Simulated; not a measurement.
# GdCu2 (Imma): a single-point run

Wanted: a converged single-point run for GdCu2 (Imma), and a check of what comes out. The structure is shown as the input types it.

Computed with an electronic-structure code (DFT PBE+U, scalar-relativistic, plane waves, PAW, unless a step's input says otherwise).

4 further runs of the same task are left out: 1 that didn't finish, 3 set aside as unsound or not needed. Runs told in other sessions of the task aren't counted.

### Step 1. The starting structure

The structure is orthorhombic, space group Imma (No. 74). The conventional cell has a = 2.299 Å, b = 3.669 Å, c = 3.900 Å, α = 90.00°, β = 90.00°, γ = 90.00°. Around Cu (site symmetry m) lie 4 Cu at 1.33 to 1.45 Å and 6 Gd at 1.58 to 1.67 Å. Around Gd (site symmetry mm2) lie 12 Cu at 1.58 to 1.67 Å.

As a file:

```cif
data_structure
_symmetry_space_group_name_H-M 'Imma'
_symmetry_Int_Tables_number 74
_cell_length_a 2.2988
_cell_length_b 3.6687
_cell_length_c 3.9002
_cell_angle_alpha 90.000
_cell_angle_beta 90.000
_cell_angle_gamma 90.000
_cell_volume 32.89
loop_
_atom_site_label
_atom_site_type_symbol
_atom_site_symmetry_multiplicity
_atom_site_Wyckoff_symbol
_atom_site_fract_x
_atom_site_fract_y
_atom_site_fract_z
_atom_site_occupancy
Cu1 Cu 8 h 0.50000 0.05173 0.83470 1
Gd1 Gd 4 e 0.50000 0.25000 0.45765 1
```

### Step 2. Input and run

input.yaml

```yaml
crystal:
  lattice:
    - [-1.1493787, 1.83434473, 1.95011997]
    - [1.1493787, -1.83434473, 1.95011997]
    - [1.1493787, 1.83434473, -1.95011997]
  atoms:
    - { symbol: Cu, position: [0.88642927925, 0.334699553975, 0.551729725275] }
    - { symbol: Cu, position: [0.11357072075, 0.665300446025, 0.448270274725] }
    - { symbol: Cu, position: [0.7170301713, 0.665300446025, 0.051729725275] }
    - { symbol: Cu, position: [0.2829698287, 0.334699553975, 0.948270274725] }
    - { symbol: Gd, position: [0.7076529824, 0.9576529824, 0.75], spin: 7.0 }
    - { symbol: Gd, position: [0.2923470176, 0.0423470176, 0.25], spin: 7.0 }
basis:
  ecutwfc: 420
  ecutrho_ratio: 4
kpoints:
  mp_grid: { grid: [8, 8, 8] }
hamiltonian:
  xc: pbe
  hubbard: { sites: [{ species: Gd, l: f, u_eff: 6.0 }] }
scf:
  occupations: { method: gaussian, width: 0.05 }
  max_iter: 60
output:
  forces: true
  stress: true
magnetization:
  spin_polarized: true
```

The run is started by

```sh
dft run input.yaml --threads 4 --pin off --max-ram 7168MiB --backend cpu --events-out ev --progress --plain --runs-dir out
```

Q: Will this input give a usable result? If not, why, and what should change?

The program finished normally, with warnings (filled band counts differ across k points). It gives a pressure of 8982 GPa and a largest force of 49.9 eV/Å, which is large; a structure far from rest gives such values too, whatever the setting.

A unit slip has squeezed all distances to about half. The shortest distance in the input is 1.33 Å, between atoms 1 (Cu) and 3 (Cu).

The cure: remove the wrong conversion.

Run times: of two timed runs behind this (inputs of 6 atoms), the shorter took 47 s of wall time and the longer 2.9 min, on 4 threads of Arm Neoverse V2. The hosts were shared, so the times are rough. The program was a development build.
